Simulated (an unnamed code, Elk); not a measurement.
## Convergence of Ga

```
Ga
1.0
    -1.40400    1.40400    2.22900
     1.40400   -1.40400    2.22900
     1.40400    1.40400   -2.22900
Ga
1
Direct
  0.00000 0.00000 0.00000
```

The cell is COD entry 9012723, as deposited and not checked against the literature; nothing was relaxed.

Sphere radii of the base run: Ga 2.40 bohr.

Method: DFT, PBE, all-electron APW+lo, Dirac cores, scalar-relativistic bands in Elk 11.2.3 with local patches.

Sampling and basis: a Γ-centred 16×16×16 k mesh, Fermi–Dirac smearing of 0.0544 eV, R·Kmax = 8 on the mean sphere radius, lmax = 10, no spin polarisation; the unnamed code's LAPW agrees with Elk's plain run of this crystal in finding no gap (where the two part, Elk's levels and gaps are left out). One setting is then changed at a time.

| relativity and nucleus | free energy less the base's (meV/atom) | Vzz Ga (10²¹ V/m²) | Ga 1s below the Fermi level (eV) | charge in the sphere of Ga (e) | loops | basis size at Γ |
| --- | --- | --- | --- | --- | --- | --- |
| as above (base) | 0.0 | 2.21 | 10222.74 | 29.617 | 16 | 80 |
| speed of light scaled by 2 | 399470 | 2.26 | 10120.45 | 29.596 | 16 | 80 |
| speed of light scaled by 5 | ? | 2.26 | 10092.51 | 29.590 | 15 | 80 |
| speed of light scaled by 1.5 | ? | 2.25 | 10146.59 | 29.601 | 16 | 80 |

Task: Fill in "free energy less the base's (meV/atom)" for the row "speed of light scaled by 1.5".

Result: 297359.

Task: Give the missing entry: row "speed of light scaled by 5", column "free energy less the base's (meV/atom)".

Result: 508640.

Wall time of the runs: unnamed code, 18 s on one thread of AMD EPYC 7B13 (Zen 3). Some hosts were shared with other jobs. The unnamed code was a development build.
